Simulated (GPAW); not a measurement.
# ZrC (P6_3/mmc) in GPAW: further runs

The runs below take ZrC through relaxation of cell and atoms, with PBEsol, PBEsol+D3, PBEsol+D3(BJ), PBEsol+D3(BJ)+ATM.

Program: GPAW 26.7.0. These are calculated values, not measurements. Logs are shortened: lines on timing, memory, paths and dates and some standing lists are left out, and cuts for length are marked. The log counts tension as positive stress, the text compression.

**1. Starting point**

It takes space group P6_3/mmc (No. 194, hexagonal). The conventional cell has a = 3.391 Å, b = 3.391 Å, c = 5.290 Å, α = 90.00°, β = 90.00°, γ = 120.00°. Zr (site symmetry -6m2) is surrounded by 6 C at 2.36 Å. Around C (site symmetry -3m) lie 6 Zr at 2.36 Å and 2 C at 2.65 Å.

The cell comes from a database or a generator and needn't be the stable form of this composition.

**2. Relaxation of cell and atoms, PBEsol**

File run.py:

```python
from ase import Atoms
from ase.filters import FrechetCellFilter
from ase.io import write
from ase.optimize import BFGS
from gpaw import GPAW, PW, setup_paths

setup_paths.insert(0, '.')

atoms = Atoms(['Zr', 'Zr', 'C', 'C'],
              cell=[[3.3914762718, 0.0, 0.0],
                    [-1.6957381359, 2.9371046077, 0.0],
                    [0.0, 0.0, 5.290053]],
              scaled_positions=[[0.6666666667, 0.3333333333, 0.75],
                                [0.3333333333, 0.6666666667, 0.25],
                                [0.0, 0.0, 0.5],
                                [0.0, 0.0, 0.0]],
              pbc=True)

calc = GPAW(mode=PW(800),
            xc='PBEsol',
            kpts={'size': (6, 6, 4), 'gamma': True},
            occupations={'name': 'fermi-dirac', 'width': 0.05},
            nbands=31,
            convergence={'density': 1e-05, 'forces': 0.0001},
            maxiter=150,
            txt='gpaw.txt')
atoms.calc = calc
opt = BFGS(FrechetCellFilter(atoms), trajectory='relax.traj', logfile='-')
done = opt.run(fmax=0.02, steps=60)
calc.write('gs.gpw')
write('result.traj', atoms)
print('Converged:', done)
print('Cell:', atoms.cell.cellpar().round(4))
print('Volume:', round(atoms.get_volume(), 4))
print(atoms.get_scaled_positions().round(5))
```

Potentials or basis: PAW data sets generated in the run's folder for this functional, pw.

Launch:

```console
$ gpaw-setup -f PBEsol C Zr
$ OMP_NUM_THREADS=1 python run.py
```

gpaw.txt:

```text
__  _  _
 | _ |_)|_||  |
 |__||  | ||/\| - 26.7.0

Input parameters:
  mode=PW(ecut=800.0),
  convergence={'density': 1e-05, 'forces': 0.0001},
  kpts=MonkhorstPack(size=(6, 6, 4), gamma=True),
  maxiter=150,
  nbands=31,
  occupations=Occupations(name='fermi-dirac', width=0.05),
  xc=XC(name='PBEsol')

Diagonalizing LCAO Hamiltonian
Converting LCAO to pw mode

            Zr

       C Zr

       C

Atoms  # Å, Bohr magnetons
|   | symbol |         x |        y |        z |    initial magnetic moments |
|---|--------|-----------|----------|----------|-----------------------------|
| 0 |     Zr |  1.695738 | 0.979035 | 3.967540 | ( 0.0000,  0.0000,  0.0000) |
| 1 |     Zr | -0.000000 | 1.958070 | 1.322513 | ( 0.0000,  0.0000,  0.0000) |
| 2 |      C |  0.000000 | 0.000000 | 2.645027 | ( 0.0000,  0.0000,  0.0000) |
| 3 |      C |  0.000000 | 0.000000 | 0.000000 | ( 0.0000,  0.0000,  0.0000) |

Unit cell  # Å
| periodic |         x |        y |        z |  lengths |     angles |
|----------|-----------|----------|----------|----------|------------|
|      yes |  3.391476 | 0.000000 | 0.000000 | 3.391476 |  90.000000 |
|      yes | -1.695738 | 2.937105 | 0.000000 | 3.391476 |  90.000000 |
|      yes |  0.000000 | 0.000000 | 5.290053 | 5.290053 | 120.000000 |

Number of symmetries: 12
Symmetry operations  # r_c * U_cc + t_c -> r_c
|    | kind |            matrix            |
|----|------|------------------------------|
|  0 |  σ   |  1, 1, 0,  0,-1, 0,  0, 0, 1 |
|  1 |  S6  |  1, 1, 0, -1, 0, 0,  0, 0,-1 |
|  2 |  E   |  1, 0, 0,  0, 1, 0,  0, 0, 1 |
|  3 |  C2  |  1, 0, 0, -1,-1, 0,  0, 0,-1 |
|  4 |  C2  |  0, 1, 0,  1, 0, 0,  0, 0,-1 |
|  5 |  C3  |  0, 1, 0, -1,-1, 0,  0, 0, 1 |
|  6 |  S6  |  0,-1, 0,  1, 1, 0,  0, 0,-1 |
|  7 |  σ   |  0,-1, 0, -1, 0, 0,  0, 0, 1 |
|  8 |  σ   | -1, 0, 0,  1, 1, 0,  0, 0, 1 |
|  9 |  i   | -1, 0, 0,  0,-1, 0,  0, 0,-1 |
| 10 |  C3  | -1,-1, 0,  1, 0, 0,  0, 0, 1 |
| 11 |  C2  | -1,-1, 0,  0, 1, 0,  0, 0,-1 |
[... 201 lines left out ...]
Forces  # eV/Ang
|        x |        y |        z |
|----------|----------|----------|
| -0.00000 |  0.00000 |  0.00000 |  # Zr   0
|  0.00000 | -0.00000 | -0.00000 |  # Zr   1
|  0.00000 |  0.00000 |  0.00000 |  # C    2
|  0.00000 |  0.00000 |  0.00000 |  # C    3

Interpolating wave functions to new cell

            Zr

       C Zr

       C

Atoms  # Å, Bohr magnetons
|   | symbol |         x |        y |        z |    initial magnetic moments |
|---|--------|-----------|----------|----------|-----------------------------|
| 0 |     Zr |  1.690938 | 0.976264 | 3.959718 | ( 0.0000,  0.0000,  0.0000) |
| 1 |     Zr | -0.000000 | 1.952527 | 1.319906 | ( 0.0000,  0.0000,  0.0000) |
| 2 |      C |  0.000000 | 0.000000 | 2.639812 | ( 0.0000,  0.0000,  0.0000) |
| 3 |      C |  0.000000 | 0.000000 | 0.000000 | ( 0.0000,  0.0000,  0.0000) |

Unit cell  # Å
| periodic |         x |        y |        z |  lengths |     angles |
|----------|-----------|----------|----------|----------|------------|
|      yes |  3.381877 | 0.000000 | 0.000000 | 3.381877 |  90.000000 |
|      yes | -1.690938 | 2.928791 | 0.000000 | 3.381877 |  90.000000 |
|      yes |  0.000000 | 0.000000 | 5.279624 | 5.279624 | 120.000000 |

Number of symmetries: 12
Symmetry operations  # r_c * U_cc + t_c -> r_c
|    | kind |            matrix            |
|----|------|------------------------------|
|  0 |  σ   |  1, 1, 0,  0,-1, 0,  0, 0, 1 |
|  1 |  S6  |  1, 1, 0, -1, 0, 0,  0, 0,-1 |
|  2 |  E   |  1, 0, 0,  0, 1, 0,  0, 0, 1 |
|  3 |  C2  |  1, 0, 0, -1,-1, 0,  0, 0,-1 |
|  4 |  C2  |  0, 1, 0,  1, 0, 0,  0, 0,-1 |
|  5 |  C3  |  0, 1, 0, -1,-1, 0,  0, 0, 1 |
|  6 |  S6  |  0,-1, 0,  1, 1, 0,  0, 0,-1 |
|  7 |  σ   |  0,-1, 0, -1, 0, 0,  0, 0, 1 |
|  8 |  σ   | -1, 0, 0,  1, 1, 0,  0, 0, 1 |
|  9 |  i   | -1, 0, 0,  0,-1, 0,  0, 0,-1 |
| 10 |  C3  | -1,-1, 0,  1, 0, 0,  0, 0, 1 |
| 11 |  C2  | -1,-1, 0,  0, 1, 0,  0, 0,-1 |
[... 214 lines left out ...]
       C

Atoms  # Å, Bohr magnetons
|   | symbol |         x |         y |        z |    initial magnetic moments |
|---|--------|-----------|-----------|----------|-----------------------------|
| 0 |     Zr |  1.669193 |  0.963709 | 3.926032 | ( 0.0000,  0.0000,  0.0000) |
| 1 |     Zr | -0.000000 |  1.927418 | 1.308678 | ( 0.0000,  0.0000,  0.0000) |
| 2 |      C | -0.000000 | -0.000000 | 2.617355 | ( 0.0000,  0.0000,  0.0000) |
| 3 |      C |  0.000000 |  0.000000 | 0.000000 | ( 0.0000,  0.0000,  0.0000) |

Unit cell  # Å
| periodic |         x |         y |        z |  lengths |     angles |
|----------|-----------|-----------|----------|----------|------------|
|      yes |  3.338386 |  0.000000 | 0.000000 | 3.338386 |  90.000000 |
|      yes | -1.669193 |  2.891127 | 0.000000 | 3.338386 |  90.000000 |
|      yes | -0.000000 | -0.000000 | 5.234710 | 5.234710 | 120.000000 |

Number of symmetries: 12
Symmetry operations  # r_c * U_cc + t_c -> r_c
|    | kind |            matrix            |
|----|------|------------------------------|
|  0 |  σ   |  1, 1, 0,  0,-1, 0,  0, 0, 1 |
|  1 |  S6  |  1, 1, 0, -1, 0, 0,  0, 0,-1 |
|  2 |  E   |  1, 0, 0,  0, 1, 0,  0, 0, 1 |
|  3 |  C2  |  1, 0, 0, -1,-1, 0,  0, 0,-1 |
|  4 |  C2  |  0, 1, 0,  1, 0, 0,  0, 0,-1 |
|  5 |  C3  |  0, 1, 0, -1,-1, 0,  0, 0, 1 |
|  6 |  S6  |  0,-1, 0,  1, 1, 0,  0, 0,-1 |
|  7 |  σ   |  0,-1, 0, -1, 0, 0,  0, 0, 1 |
|  8 |  σ   | -1, 0, 0,  1, 1, 0,  0, 0, 1 |
|  9 |  i   | -1, 0, 0,  0,-1, 0,  0, 0,-1 |
| 10 |  C3  | -1,-1, 0,  1, 0, 0,  0, 0, 1 |
| 11 |  C2  | -1,-1, 0,  0, 1, 0,  0, 0,-1 |
[... 418 lines left out ...]
|          7 |       -14.799 |     2.000 |
|          8 |        -0.932 |     2.000 |
|          9 |         2.973 |     2.000 |
|         10 |         4.909 |     2.000 |
|         11 |         8.097 |     2.000 |
|         12 |         8.097 |     2.000 |
[... 8 lines left out ...]
|         21 |        14.309 |     0.000 |
|         22 |        15.546 |     0.000 |
|        ... |               |           |
|         30 |        25.070 |     0.000 |

No gap
No difference between direct/indirect transitions

Stress tensor  # eV/Ang^3
|         x |         y |         z |
|-----------|-----------|-----------|
|  0.002634 | -0.000000 |  0.000000 |
| -0.000000 |  0.002634 |  0.000000 |
|  0.000000 |  0.000000 | -0.007695 |

Forces  # eV/Ang
|        x |        y |        z |
|----------|----------|----------|
| -0.00000 |  0.00000 |  0.00001 |  # Zr   0
|  0.00000 |  0.00000 | -0.00001 |  # Zr   1
|  0.00000 | -0.00000 |  0.00000 |  # C    2
| -0.00000 |  0.00000 |  0.00000 |  # C    3

Interpolating wave functions to new cell

            Zr

       C Zr

       C
[... 694 lines left out ...]
|          7 |       -14.843 |     2.000 |
|          8 |        -0.939 |     2.000 |
|          9 |         2.914 |     2.000 |
|         10 |         4.901 |     2.000 |
|         11 |         8.114 |     2.000 |
|         12 |         8.114 |     2.000 |
[... 8 lines left out ...]
|         21 |        14.307 |     0.000 |
|         22 |        15.512 |     0.000 |
|        ... |               |           |
|         30 |        25.051 |     0.000 |

No gap
No difference between direct/indirect transitions

Stress tensor  # eV/Ang^3
|         x |         y |        z |
|-----------|-----------|----------|
|  0.002245 | -0.000000 | 0.000000 |
| -0.000000 |  0.002245 | 0.000000 |
|  0.000000 | -0.000000 | 0.001393 |

Forces  # eV/Ang
|        x |        y |        z |
|----------|----------|----------|
|  0.00000 |  0.00000 | -0.00003 |  # Zr   0
| -0.00000 | -0.00000 |  0.00003 |  # Zr   1
|  0.00000 |  0.00000 |  0.00000 |  # C    2
| -0.00000 | -0.00000 |  0.00000 |  # C    3

Interpolating wave functions to new cell

            Zr

       C Zr

       C
[... 158 lines left out ...]
convergence criteria:
- Maximum integral of absolute [dens]ity change: 1e-05 electrons / valence electron
- Maximum change in the atomic [forces] across last 2 cycles: 0.0001 eV/Ang OR
Maximum error relative to the maximum force is below inf
- Maximum [total energy] change in last 3 cyles: 0.0005 eV / valence electron
- Maximum integral of absolute [eigenst]ate change: 4e-08 eV^2 / valence electron
maximum number of iterations: 150

SCF iterations
|iter     | |      energy | eigst |  dens |force |
|---------|-|-------------|-------|-------|------|
|iter:   1| |  -38.341238 | -3.31 |       |      |
|iter:   2| |  -38.341232 | -5.02 | -3.27 |      |
|iter:   3| |  -38.341196c| -5.53 | -3.30 |      |
|iter:   4| |  -38.341195c| -6.96 | -4.09 |      |
|iter:   5| |  -38.341198c| -7.89c| -4.44 |      |
|iter:   6| |  -38.341197c| -8.32c| -4.62 |      |
|iter:   7| |  -38.341197c| -8.84c| -5.27c|      |
|iter:   8| |  -38.341197c| -9.14c| -5.67c|-3.90 |
|iter:   9| |  -38.341197c|-10.00c| -6.20c|-4.62c|

Converged in 9 steps
Energy contributions relative to reference atoms: (reference = -197721.625692)

Energy contributions:
  Kinetic:          27.152506
  Coulomb:         -29.876936
  Zero:              0.745169
  External:          0.000000
  Xc:              -36.357568
  Entropy:          -0.008734
  Spinorbit:         0.000000
  ----------------------------
  Free energy:     -38.345564
  Extrapolated:    -38.341197

dipole moment: (-6.632478, -11.487788, -10.484107)  # |e|*Ang

Fermi level: 10.636
Eigenvalues  # (at kpt = [0.000, 0.000, 0.000])
| band index |      eig [eV] | occ [0-2] |
|------------|---------------|-----------|
|          0 |       -37.152 |     2.000 |
|        ... |               |           |
|          7 |       -14.827 |     2.000 |
|          8 |        -0.929 |     2.000 |
|          9 |         2.926 |     2.000 |
|         10 |         4.911 |     2.000 |
|         11 |         8.127 |     2.000 |
|         12 |         8.127 |     2.000 |
[... 8 lines left out ...]
|         21 |        14.325 |     0.000 |
|         22 |        15.532 |     0.000 |
|        ... |               |           |
|         30 |        25.078 |     0.000 |

No gap
No difference between direct/indirect transitions

Stress tensor  # eV/Ang^3
|        x |         y |         z |
|----------|-----------|-----------|
| 0.000420 | -0.000000 |  0.000000 |
| 0.000000 |  0.000420 | -0.000000 |
| 0.000000 | -0.000000 |  0.000608 |

Forces  # eV/Ang
|        x |        y |        z |
|----------|----------|----------|
|  0.00000 |  0.00000 | -0.00001 |  # Zr   0
| -0.00000 |  0.00000 |  0.00001 |  # Zr   1
|  0.00000 | -0.00000 |  0.00000 |  # C    2
|  0.00000 |  0.00000 |  0.00000 |  # C    3

# Writing to gs.gpw (mode='')
```

Run time: 2.2 min. Hardware: 1 thread of Intel Xeon 6975P-C (Granite Rapids), shared host; peak memory 0.3 GiB.

What came out:

```yaml
Free_energy: -38.3456 eV
Relaxed_volume: 12.66 Å³/atom
Relaxed_cell: a = 3.332 Å, b = 3.332 Å, c = 5.267 Å, α = 90.00°, β = 90.00°, γ = 120.00°
Space_group_after_relaxing_to_0.05_Å: P6_3/mmc (No. 194)
Energy_gained_by_relaxing: 15.0 meV/atom
Ionic_steps: 8
Pressure_after_relaxing: -0.1 GPa
Band_gap_on_the_k_mesh: none (metal or under the smearing width)
```

The path:
| step | energy change (eV) | largest force (eV/Å) | pressure (GPa) | volume (Å³) |
| --- | --- | --- | --- | --- |
| 1 | 0.0000 | 0.0000 | -8.68 | 52.69 |
| 2 | -0.0199 | 0.0000 | -7.13 | 52.29 |
| 3 | -0.0580 | 0.0000 | 0.47 | 50.52 |
| 4 | -0.0583 | 0.0000 | 0.13 | 50.60 |
| 5 | -0.0589 | 0.0000 | -0.21 | 50.67 |
| 6 | -0.0596 | 0.0000 | -0.45 | 50.73 |
| 7 | -0.0599 | 0.0000 | -0.31 | 50.70 |
| 8 | -0.0599 | 0.0000 | -0.08 | 50.65 |

Final structure:
```yaml
crystal:
  lattice:
    - [3.33213, 0.00000, 0.00000]
    - [-1.66607, 2.88571, 0.00000]
    - [0.00000, 0.00000, 5.26718]
  atoms:
    - { symbol: Zr, position: [0.66667, 0.33333, 0.75000] }
    - { symbol: Zr, position: [0.33333, 0.66667, 0.25000] }
    - { symbol: C, position: [0.00000, 0.00000, 0.50000] }
    - { symbol: C, position: [0.00000, 0.00000, 0.00000] }
```

Caveat: the real-space grid changes only in steps as the cell moves.

**3. Relaxation of cell and atoms, PBEsol+D3**

run.py: that of step 2 with these lines changed.

```diff
@@ -1,2 +1,3 @@
 from ase import Atoms
+from ase.calculators.mixing import SumCalculator
 from ase.filters import FrechetCellFilter
@@ -4,2 +5,3 @@
 from ase.optimize import BFGS
+from dftd3.ase import DFTD3
 from gpaw import GPAW, PW, setup_paths
@@ -26,3 +28,3 @@
             txt='gpaw.txt')
-atoms.calc = calc
+atoms.calc = SumCalculator([calc, DFTD3(method='pbesol', damping='d3zero')])
 opt = BFGS(FrechetCellFilter(atoms), trajectory='relax.traj', logfile='-')
```

Potentials or basis: PAW data sets generated in the run's folder for this functional, pw.

Launch:

```console
$ gpaw-setup -f PBEsol C Zr
$ OMP_NUM_THREADS=1 python run.py
```

Wall time 2 min (1 thread of Intel Xeon 6975P-C (Granite Rapids), shared host); peak memory 0.31 GiB.

Results (log left out):

```
Free energy                            : -39.2783 eV
Relaxed volume                         : 12.47 Å³/atom
Relaxed cell                           : a = 3.318 Å, b = 3.318 Å, c = 5.232 Å, α = 90.00°, β = 90.00°, γ = 120.00°
Space group after relaxing (to 0.05 Å) : P6_3/mmc (No. 194)
Energy gained by relaxing              : 27.6 meV/atom
Ionic steps                            : 7
Pressure after relaxing                : -0.1 GPa
Band gap on the k mesh                 : none (metal or under the smearing width)
Dispersion energy per atom             : -0.235 eV
```

Step by step:
| step | energy change (eV) | largest force (eV/Å) | pressure (GPa) | volume (Å³) |
| --- | --- | --- | --- | --- |
| 1 | 0.0000 | 0.0000 | -11.97 | 52.69 |
| 2 | -0.0376 | 0.0000 | -9.90 | 52.14 |
| 3 | -0.1088 | 0.0000 | 0.74 | 49.71 |
| 4 | -0.1094 | 0.0000 | 0.04 | 49.86 |
| 5 | -0.1096 | 0.0000 | -0.05 | 49.87 |
| 6 | -0.1104 | 0.0000 | -0.31 | 49.93 |
| 7 | -0.1105 | 0.0000 | -0.15 | 49.90 |

Final structure:
```yaml
crystal:
  lattice:
    - [3.31839, 0.00000, 0.00000]
    - [-1.65919, 2.87381, 0.00000]
    - [0.00000, 0.00000, 5.23247]
  atoms:
    - { symbol: Zr, position: [0.66667, 0.33333, 0.75000] }
    - { symbol: Zr, position: [0.33333, 0.66667, 0.25000] }
    - { symbol: C, position: [0.00000, 0.00000, 0.50000] }
    - { symbol: C, position: [0.00000, 0.00000, 0.00000] }
```

Levels at points of the mesh, in eV from the Fermi level:
| k point | band 13 | band 14 | band 15 | band 16 | band 17 | band 18 | band 19 | band 20 |
| --- | --- | --- | --- | --- | --- | --- | --- | --- |
| (0.00, 0.00, 0.00) | -2.54 | -0.78 | -0.78 | 1.22 | 1.60 | 1.60 | 2.11 | 2.11 |
| (0.00, 0.00, 0.50) | -2.16 | -2.16 | -2.16 | -2.16 | 3.91 | 3.91 | 3.91 | 3.91 |
| (0.50, 0.50, 0.00) | -2.99 | -2.61 | -1.24 | -0.33 | 1.86 | 4.72 | 4.80 | 4.88 |
| (0.50, 0.50, 0.50) | -2.57 | -2.57 | -1.81 | -1.81 | 1.86 | 1.86 | 4.69 | 4.69 |

Caveat: the real-space grid changes only in steps as the cell moves; pairwise dispersion overbinds metals, which lowers pressure and volume.

(Part 1 of 2 ends here.)
